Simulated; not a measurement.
One structure, 3 elements: MgTl, CaTl, SrTl

Plane-wave DFT with scalar-relativistic PAW potentials, cutoff 420 eV, Γ-centred meshes chosen by cell and gap, Gaussian smearing with energies taken to zero width. Every cell was relaxed (cell and atoms) in a run of its own, within the symmetry of its start. Functional: LDA.

All members share space group Pm-3m and the same sites; only the element on one set of sites changes (Mg, Ca, Sr). Members needn't be the stable form of their composition. Energies over the elements, where given, are against the elements' standard states in the same functional (H₂, N₂, O₂ and halogens uncorrected, Hg as a solid). The first member:

Space group Pm-3m (No. 221). a = 3.569 Å, b = 3.569 Å, c = 3.569 Å, α = 90.00°, β = 90.00°, γ = 90.00°
```csv
atom,site,symmetry,x,y,z
Mg,1a,m-3m,0.0000,0.0000,0.0000
Tl,1b,m-3m,0.5000,0.5000,0.5000
```

| compound | V (Å³/atom) | a (Å) | energy over elements (eV/atom) |
| --- | --- | --- | --- |
| MgTl | 22.72 | 3.569 | -0.111 |
| SrTl | 30.91 | 3.954 | -0.531 |

**Question.** Predict the member with Ca.

**Answer.** V (Å³/atom) 26.43, a (Å) 3.753, energy over elements (eV/atom) -0.566. Interpolating linearly in period between Mg and Sr would give 26.82 Å³/atom (1.5 % too large), with -0.321 eV/atom over the elements. Over the whole series the volume grows at each step down the group; all are metallic on the mesh; binding against the elements is strongest for Ca.

Spin-orbit coupling is left out, which matters for the bands of heavy elements. For Tl, Pb and Bi spin-orbit coupling shifts energies too.

Cost: 7 timed runs behind this needed 0.62 to 49 s of wall time each (median 2.7 s), on 1 to 4 threads of various AMD EPYC, Arm Neoverse and Intel Xeon processors (where recorded). Launch command of the longest: `dft run input.yaml --threads 1 --pin off --max-ram 2560MiB --backend cpu --events-out ev --progress --plain --runs-dir out`. Some hosts were shared, so the times are rough. The program was a development build.
